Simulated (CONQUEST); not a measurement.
Set up this calculation in CONQUEST 1.3, as the native input.

| Item | Value |
| --- | --- |
| Task | single point |
| Functional | PBE |
| Potentials or basis | PseudoDojo NC PBE, DZP, multi-site functions of range 6.5 bohr, grid cutoff 120 Ha |
| k mesh | 8 × 8 × 6 |
| Occupations | fermi-dirac, width 0.05 eV |
| Spin | no spin polarisation |
| Solver | diagonalisation |
| SCF tolerance | 1e-06 |

Crystal: BP.

```
P B
1.0
     3.20885    0.00000    0.00000
     0.00000    3.20885    0.00000
     0.00000    0.00000    4.53800
P B
2 2
Cartesian
  1.5996 3.2074 3.4266
  3.2040 1.6030 1.1576
  1.5954 1.5743 2.2675
  3.1999 3.1788 4.5365
```

The cell isn't the ideal one: atoms moved at random, drawn with an rms of 0.05 Å.

These files were run (other wordings do the same):

Conquest_input

```
IO.Title BP
IO.Coordinates coords.dat
IO.FractionalAtomicCoords T
IO.Iprint 2
IO.Iprint_init 1
General.NumberOfSpecies 2
General.PseudopotentialType hamann
AtomMove.TypeOfRun static
AtomMove.FullStress T
Grid.GridCutoff 120
DM.SolutionMethod diagon
Diag.MPMesh T
Diag.GammaCentred T
Diag.MPMeshX 8
Diag.MPMeshY 8
Diag.MPMeshZ 6
Diag.kT 0.00183747
minE.SCTolerance 1e-6
Basis.MultisiteSF T
Multisite.LFD T
Multisite.Smear T
SC.MaxIters 100
IO.AtomChargeOutput T
%block ChemicalSpeciesLabel
1 30.970 P
2 10.810 B
%endblock
%block P
Atom.NumberOfSupports 4
Atom.MultisiteRange 6.5
Atom.LFDRange 6.5
%endblock
%block B
Atom.NumberOfSupports 4
Atom.MultisiteRange 6.5
Atom.LFDRange 6.5
%endblock
```

coords.dat

```
    6.0638487578     0.0000000000     0.0000000000
    0.0000000000     6.0638487578     0.0000000000
    0.0000000000     0.0000000000     8.5755771536
4
  0.4984895000   0.9995495000   0.7551005000 1 T T T
  0.9984895000   0.4995495000   0.2551005000 1 T T T
  0.4972020000   0.4906260000   0.4996730000 2 T T T
  0.9972020000   0.9906260000   0.9996730000 2 T T T
```

Potentials or basis: PseudoDojo NC PBE, DZP, multi-site functions of range 6.5 bohr, grid cutoff 120 Ha.

The run is started by

```bash
$ Conquest
```

Results of the run:

- Pressure: 2.3 GPa
- Largest force: 0.664 eV/Å
- Band gap on the k mesh: 0.47 eV
- Mulliken charges: P -0.72; B +0.72 e

Caveat: Mulliken charges move with the basis; multi-site functions contract the basis, which raises the energy a little and makes forces and stress less exact; the basis of atomic orbitals isn't converged, which shifts pressures, moduli and gaps.

It took 40 s on 1 thread of Intel(R) Xeon(R) 6975P-C (Granite Rapids), with other jobs on the host, peak memory 0.51 GiB.
